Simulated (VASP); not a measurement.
# ZnPt (P4/mmm) in VASP: notebook, part 2 of 2

VASP 6.6.1. The steps go on from the part before.

**5. Band structure, r2SCAN**

INCAR

```
SYSTEM = ZnPt
  PREC = Accurate
  ENCUT = 520
  EDIFF = 1E-7
  ISMEAR = -1
  SIGMA = 0.05
  LREAL = .False.
  LASPH = .True.
  NELM = 80
  ALGO = Normal
  ISIF = 2
  LWAVE = .False.
  LCHARG = .False.
  LMAXMIX = 4
  METAGGA = R2SCAN
  LMIXTAU = .True.
```

KPOINTS

```
Automatic mesh
0
Gamma
  9 9 8
  0 0 0
```

POSCAR

```
ZnPt
1.0
    2.8640000000      0.0000000000      0.0000000000
    0.0000000000      2.8640000000      0.0000000000
    0.0000000000      0.0000000000      3.5100000000
Pt Zn
1 1
Direct
    0.0000000000      0.0000000000      0.0000000000
    0.5000000000      0.5000000000      0.5000000000
```

KPOINTS_OPT

```
path GXMGZRAZ,XR,MA
20
line-mode
reciprocal
 0.0000000000  0.0000000000  0.0000000000  G
 0.0000000000  0.5000000000  0.0000000000  X

 0.0000000000  0.5000000000  0.0000000000  X
 0.5000000000  0.5000000000  0.0000000000  M

 0.5000000000  0.5000000000  0.0000000000  M
 0.0000000000  0.0000000000  0.0000000000  G

 0.0000000000  0.0000000000  0.0000000000  G
 0.0000000000  0.0000000000  0.5000000000  Z

 0.0000000000  0.0000000000  0.5000000000  Z
 0.0000000000  0.5000000000  0.5000000000  R

 0.0000000000  0.5000000000  0.5000000000  R
 0.5000000000  0.5000000000  0.5000000000  A

 0.5000000000  0.5000000000  0.5000000000  A
 0.0000000000  0.0000000000  0.5000000000  Z

 0.0000000000  0.5000000000  0.0000000000  X
 0.0000000000  0.5000000000  0.5000000000  R

 0.5000000000  0.5000000000  0.0000000000  M
 0.5000000000  0.5000000000  0.5000000000  A
```

Potentials or basis: VASP PAW PBE potentials, release 64 (Pt, Zn).

Run with:

```sh
$ cat potpaw_PBE.64/Pt/POTCAR potpaw_PBE.64/Zn/POTCAR > POTCAR
$ mpirun -np 1 vasp_std > vasp.out
```

OUTCAR:

```text
SYSTEM = ZnPt
   PREC = Accurate
   ENCUT = 520
   EDIFF = 1E-7
   ISMEAR = -1
   LREAL = .False.
   LASPH = .True.
   NELM = 80
   ISIF = 2
   METAGGA = R2SCAN

 ion  position               nearest neighbor table
   1  0.000  0.000  0.000-   2 2.68   2 2.68   2 2.68   2 2.68   2 2.68   2 2.68   2 2.68   2 2.68

   2  0.500  0.500  0.500-   1 2.68   1 2.68   1 2.68   1 2.68   1 2.68   1 2.68   1 2.68   1 2.68

  LATTYP: Found a simple tetragonal cell.
 ALAT       =     2.8640000000
 C/A-ratio  =     1.2255586592

  Lattice vectors:

 A1 = (   2.8640000000,   0.0000000000,   0.0000000000)
 A2 = (   0.0000000000,   2.8640000000,   0.0000000000)
 A3 = (   0.0000000000,   0.0000000000,   3.5100000000)

Analysis of symmetry for initial positions (statically):
=====================================================================
 Subroutine PRICEL returns:
 Original cell was already a primitive cell.

 Routine SETGRP: Setting up the symmetry group for a
 simple tetragonal supercell.

 Subroutine GETGRP returns: Found 16 space group operations
 (whereof 16 operations were pure point group operations)
 out of a pool of 16 trial point group operations.

[... 179 lines left out ...]
      8       3.0343      2.00000
      9       5.5904      2.00000
     10       5.5904      2.00000
     11       6.1615      2.00000
     12       9.8336      0.00000
     13      16.1159      0.00000
     14      16.1159      0.00000
[... 401 lines left out ...]
      2      -0.3597      2.00000
      3      -0.1563      2.00000
      4      -0.1232      2.00000
      5       0.0430      2.00000
      6       0.9845      2.00000
      7       2.4470      2.00000
      8       3.1742      2.00000
      9       3.3822      2.00000
     10       5.1163      2.00000
     11       5.3457      2.00000
     12       8.5803      0.00000
     13      14.6099      0.00000
     14      16.6648      0.00000
     15      19.3018      0.00000

 [... further k-points ...]

------------------------ aborting loop because EDIFF is reached ----------------------------------------

  FORCE on cell =-STRESS in cart. coord.  units (eV):
  Direction    XX          YY          ZZ          XY          YZ          ZX
  --------------------------------------------------------------------------------------
  -------------------------------------------------------------------------------------
  Total       -0.3607237     -0.3607237     -0.5379319      0.0000000      0.0000000      0.0000000
  in kB      -20.0739157    -20.0739157    -29.9353794      0.0000000      0.0000000      0.0000000
  external PRESSURE =     -23.3610703 kB  Pullay stress =       0.0000000 kB

 VOLUME and BASIS-vectors are now :
 -----------------------------------------------------------------------------
  energy-cutoff  :      520.00
  volume of cell :       28.79
      direct lattice vectors                 reciprocal lattice vectors
     2.864000000  0.000000000  0.000000000     0.349162011  0.000000000  0.000000000
     0.000000000  2.864000000  0.000000000     0.000000000  0.349162011  0.000000000
     0.000000000  0.000000000  3.510000000     0.000000000  0.000000000  0.284900285

 POSITION                                       TOTAL-FORCE (eV/Angst)
 -----------------------------------------------------------------------------------
      0.00000      0.00000      0.00000         0.000000      0.000000      0.000000
      1.43200      1.43200      1.75500         0.000000      0.000000      0.000000
 -----------------------------------------------------------------------------------
    total drift:                                0.000000      0.000000     -0.000000

  FREE ENERGIE OF THE ION-ELECTRON SYSTEM (eV)
  ---------------------------------------------------
  free  energy   TOTEN  =       -61.6523232364 eV

  energy  without entropy=      -61.6489322618  energy(sigma->0) =      -61.65062775
```

stdout:

```text
POSCAR found type information on POSCAR PtZn
 POSCAR found :  2 types and       2 ions
 scaLAPACK will be used
 -----------------------------------------------------------------------------
|                                                                             |
|                                                                             |
|     You enforced a specific xc type in the INCAR file but a different       |
|     I HOPE YOU KNOW WHAT YOU ARE DOING!                                     |
|                                                                             |
 -----------------------------------------------------------------------------

 LDA part: xc-table for (None), standard interpolation
 POSCAR, INCAR and KPOINTS ok, starting setup
 FFT: planning ... GRIDC
 FFT: planning ... GRID_SOFT
 FFT: planning ... GRID
 WAVECAR not read
 entering main loop
 Start KPOINTS_OPT (optional k-point list driver)
k-point batch [1-75\180]
k-point batch [76-150\180]
k-point batch [151-180\180]
```

Hardware: 1 thread of AMD EPYC, shared host.

What came out:

| Item | Value |
| --- | --- |
| Free energy | -61.6523 eV |
| Pressure | -2.3 GPa |
| Band gap along the path | none (metal or under the smearing width) |

Levels at the corners of the path, in eV from the Fermi level:
```
point  band 8  band 9  band 10  band 11  band 12  band 13  band 14  band 15
    Γ   -4.21   -1.65    -1.65    -1.08     2.59     8.88     8.88     9.37
    X   -4.44   -4.22    -2.82    -1.73     1.23     9.59    10.02    12.03
    X   -4.44   -4.22    -2.82    -1.73     1.23     9.59    10.02    12.03
    M   -2.77   -2.77    -0.38    -0.38     0.20     5.29     6.00     9.71
    M   -2.77   -2.77    -0.38    -0.38     0.20     5.29     6.00     9.71
    Γ   -4.21   -1.65    -1.65    -1.08     2.59     8.88     8.88     9.37
    Γ   -4.21   -1.65    -1.65    -1.08     2.59     8.88     8.88     9.37
    Z   -5.11   -2.55    -2.55    -2.06    -1.14    12.76    14.47    14.48
    Z   -5.11   -2.55    -2.55    -2.06    -1.14    12.76    14.47    14.48
    R   -2.27   -1.89    -1.73    -1.34    -1.28     3.20     4.50    14.37
    R   -2.27   -1.89    -1.73    -1.34    -1.28     3.20     4.50    14.37
    A   -5.33   -1.41     0.21     3.18     5.26     5.26     5.70     7.37
    A   -5.33   -1.41     0.21     3.18     5.26     5.26     5.70     7.37
    Z   -5.11   -2.55    -2.55    -2.06    -1.14    12.76    14.47    14.48
    X   -4.44   -4.22    -2.82    -1.73     1.23     9.59    10.02    12.03
    R   -2.27   -1.89    -1.73    -1.34    -1.28     3.20     4.50    14.37
    M   -2.77   -2.77    -0.38    -0.38     0.20     5.29     6.00     9.71
    A   -5.33   -1.41     0.21     3.18     5.26     5.26     5.70     7.37
```

Caveat: the PAW data sets were made with another functional, which shifts forces and pressure a little; spin-orbit coupling is left out, which moves the levels of the heavy elements.

**6. Band structure, SCAN**

Changes to INCAR since step 5:

```diff
@@ -14,3 +14,3 @@
   LMAXMIX = 4
-  METAGGA = R2SCAN
+  METAGGA = SCAN
   LMIXTAU = .True.
```

KPOINTS is that of step 5.

POSCAR is that of step 5.

KPOINTS_OPT is that of step 5.

Potentials or basis: VASP PAW PBE potentials, release 64 (Pt, Zn).

Run with:

```sh
$ cat potpaw_PBE.64/Pt/POTCAR potpaw_PBE.64/Zn/POTCAR > POTCAR
$ mpirun -np 1 vasp_std > vasp.out
```

It converged, with:

| Property | Result |
| --- | --- |
| Free energy | -84.9882 eV |
| Pressure | -8.6 GPa |
| Band gap along the path | none (metal or under the smearing width) |

Stress tensor (GPa, compression positive):
```
-9.35  0.00  0.00
 0.00 -9.35  0.00
 0.00  0.00 -7.24
```

Levels at the corners of the path, in eV from the Fermi level:
```tsv
point	band 7	band 8	band 9	band 10	band 11	band 12	band 13	band 14	band 15
Γ	-4.81	-4.15	-1.57	-1.57	-1.08	2.42	8.78	8.78	9.36
X	-4.48	-4.42	-4.21	-2.84	-1.66	1.28	9.56	9.69	12.27
X	-4.48	-4.42	-4.21	-2.84	-1.66	1.28	9.56	9.69	12.27
M	-2.73	-2.72	-2.72	-0.48	-0.48	0.36	4.98	6.13	9.77
M	-2.73	-2.72	-2.72	-0.48	-0.48	0.36	4.98	6.13	9.77
Γ	-4.81	-4.15	-1.57	-1.57	-1.08	2.42	8.78	8.78	9.36
Γ	-4.81	-4.15	-1.57	-1.57	-1.08	2.42	8.78	8.78	9.36
Z	-6.05	-5.17	-2.50	-2.50	-2.02	-1.15	12.79	14.41	14.41
Z	-6.05	-5.17	-2.50	-2.50	-2.02	-1.15	12.79	14.41	14.41
R	-4.46	-2.28	-1.93	-1.65	-1.42	-1.26	2.97	4.72	14.40
R	-4.46	-2.28	-1.93	-1.65	-1.42	-1.26	2.97	4.72	14.40
A	-5.33	-5.33	-1.32	0.37	3.26	4.91	4.91	5.56	6.81
A	-5.33	-5.33	-1.32	0.37	3.26	4.91	4.91	5.56	6.81
Z	-6.05	-5.17	-2.50	-2.50	-2.02	-1.15	12.79	14.41	14.41
X	-4.48	-4.42	-4.21	-2.84	-1.66	1.28	9.56	9.69	12.27
R	-4.46	-2.28	-1.93	-1.65	-1.42	-1.26	2.97	4.72	14.40
M	-2.73	-2.72	-2.72	-0.48	-0.48	0.36	4.98	6.13	9.77
A	-5.33	-5.33	-1.32	0.37	3.26	4.91	4.91	5.56	6.81
```

Caveat: the PAW data sets were made with another functional, which shifts forces and pressure a little; spin-orbit coupling is left out, which moves the levels of the heavy elements.

**7. The runs side by side**

| level | further INCAR settings | pressure (GPa) |
| --- | --- | --- |
| BLYP | ALGO = Fast; EDIFF = 1e-07 | 14.0 |
| AM05 | ALGO = Fast; EDIFF = 1e-07 | -6.3 |
| PW91 | ALGO = Fast; EDIFF = 1e-07 | 4.0 |
| r2SCAN | ALGO = Normal; EDIFF = 1e-07 | -2.3 |
| SCAN | ALGO = Normal; EDIFF = 1e-07 | -8.6 |

Alike in all rows: task band structure; potentials or basis VASP PAW PBE potentials, release 64 (Pt, Zn); no spin polarisation; cell as given; k mesh 9 × 9 × 8; cutoff (eV) 520; smearing fermi-dirac 0.05 eV.

The pressure there spans -8.6 GPa (SCAN) to 14.0 GPa (BLYP); a positive pressure means that this level wants a larger cell, a negative one a smaller.

Caveats: the PAW data sets were made with another functional, which shifts forces and pressure a little; spin-orbit coupling is left out, which moves the levels of the heavy elements.

Absolute energies hang on the potentials; compare differences alone.
